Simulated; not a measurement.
MgTe:

```
Te Mg
1.0
     4.52000    0.00000    0.00000
    -2.26000    3.91443    0.00000
     0.00000    0.00000    7.33000
Te Mg
2 2
Direct
  0.66667 0.33333 0.88500
  0.33333 0.66667 0.38500
  0.66667 0.33333 0.50000
  0.33333 0.66667 0.00000
```

Base run:

```yaml
Program: an electronic-structure code
Functional: LDA
Potentials_or_basis: built-in PAW
Cutoff: "420 eV (not typed: the program's choice for these potentials)"
k_mesh: 7 × 7 × 4
Occupations: fermi-dirac, width 0.05 eV
Spin: no spin polarisation
```

Its results: band gap on the k mesh 2.32 eV, direct; pressure -0.1 GPa; largest force 0.219 eV/Å.

Question: The run is repeated on the same cell with these changes: functional from LDA to PBEsol. What comes out?

Answer: Band gap on the k mesh 2.43 eV, direct; pressure 1.2 GPa; largest force 0.225 eV/Å.

PBEsol binds less tightly than LDA, so the same cell stands under more pressure.

Caveats: spin-orbit coupling is left out, which moves the levels of the heavy elements; the PAW data sets come from PBE, with cores solved anew for the run's functional, which leaves a small shift of forces and pressure.

Wall time of the runs with 4 atoms in the input: LDA band structure, 23 s; PBEsol band structure, 24 s. They ran on one thread of Intel Xeon at 2.3 GHz. The times give a sense of scale, and aren't a controlled comparison. The hosts were shared with other jobs. The program was a development build.
